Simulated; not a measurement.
## TiGa3 under pressure: fit and missing row

TiGa3, I4/mmm, a = 3.761 Å, c = 8.732 Å. The structure is a COD entry; whether it is the stable form wasn't checked. The program: r2SCAN, PAW, 500 eV, Γ-centred 16×16×16 mesh on 4 atoms, Gaussian smearing 0.10 eV; no spin polarisation. Cell and atoms are relaxed at each pressure, and no other structure is tried, so the rows at high pressure may lie past a change of phase.

```
V (Å³/atom) P (GPa)
          ?    89.98
     11.989    49.99
     13.203    25.02
     14.150    11.97
     14.938     4.03
     15.312     0.97
     15.444    -0.01
     15.582    -0.99
```

Task: Take V0 = 15.444 Å³/atom, count pressures from its P0 = -0.01 GPa, fit the third-order Birch–Murnaghan form to the other rows, and predict the missing volume.

Result: With the Eulerian strain f = ½[(V0/V)^(2/3) − 1] and y = (P − P0)/[3f(1 + 2f)^(5/2)], the form is the line y = B0 + 1.5 B0 (B0′ − 4) f. Rows (f, y): 0.09195, 118.9; 0.05509, 116.6; 0.03004, 114.9; 0.01123, 113.4; 0.00287, 112.2; -0.00296, 112.0. Means f = 0.03137, y = 114.67; Σ(Δf)² = 0.006631, ΣΔfΔy = 0.4894; the slope is their ratio. y = 112.4 + 73.80 f GPa, so B0 = 112.4 GPa and B0′ = 4 + 2 × (73.80)/(3 × 112.4) = 4.44. P = 89.98 GPa is met at f = 0.13492 (y = 122.36), so V = V0 (1 + 2f)^(−3/2) = 10.793 Å³/atom. The run gave 10.768 Å³/atom, so the fit is 0.025 Å³/atom too high, 0.52 % of the span of the series, against an rms of 0.003 Å³/atom on the fitted rows. The row lies outside the fitted range. The points of y bend away from a line: a fourth-order term fitted to them gives P = 89.68 GPa at this row's volume (the line 91.04, the run 89.98). Also, this row ran on the mesh 18×18×18, its neighbour on 16×16×16, which can shift it a little.

The mesh isn't the same in all rows (16×16×16, 18×18×18).

Time and hardware: 8 of the runs behind this (inputs of 4 atoms) took 2.4 to 3.7 min of wall time each (median 3.4 min), on one thread of Intel Xeon 6975P-C (Granite Rapids) or virtual AMD Turin (Zen 5). Of these: r2SCAN cell relaxation, 3.7 min. Launch command: `dft run input.yaml --threads 1 --pin off --max-ram 2560MiB --backend cpu --events-out ev --progress --plain --runs-dir out`. The hosts were shared, and the program was a development build.
